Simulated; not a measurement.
# CsMg3: convergence with ecutrho ratio

Input of the first run (ecutrho ratio 4); the others differ in this setting and in those tied to it:

The input input.yaml:

```yaml
crystal:
  lattice:
    - [3.752604, 0.0, 0.0]
    - [0.0, 4.900757, 0.0]
    - [0.0, 0.0, 8.434517]
  atoms:
    - { symbol: Cs, position: [0.5, 0.0, 0.137593] }
    - { symbol: Mg, position: [0.5, 0.5, 0.749038] }
    - { symbol: Mg, position: [0.0, 0.5, 0.44918] }
    - { symbol: Mg, position: [0.0, 0.0, 0.664189] }
hamiltonian:
  xc: pbe
  pseudopotentials: { kind: paw_fr }
magnetization:
  noncollinear: true
  spin_orbit: true
kpoints:
  mp_grid: { grid: [6, 5, 3] }
scf:
  occupations: { method: cold, width: 0.1 }
output:
  forces: true
  stress: true
  eigenvalues: true
basis:
  ecutrho_ratio: 4
```

Potentials or basis: built-in PAW.

Launch:

```bash
$ dft run input.yaml --threads 2 --pin off --max-ram 5632MiB --backend cpu --events-out ev --progress --plain --runs-dir out
```

The cell comes from a database or a generator and needn't be the stable form of this composition.

Hardware: 2 threads of Arm Neoverse V2, on a shared host.

```
ecutrho ratio  energy less the tightest run, at zero smearing (meV/atom)  SCF cycles  CPU time (s)  peak memory (GiB)
            4                                                       0.00          10            39               0.77
            5                                                       0.00          10            39                0.8
            6                                                       0.00          10            39               0.84
            8                                                       0.00          10            39               0.93
           10                                                       0.00          10            40                  1
           12                                                       0.00          10            41                1.2
```

Against the tightest run, the energy stays within 1 meV/atom from 4 on. The tightest run that finished is the yardstick and may itself not be fully converged.
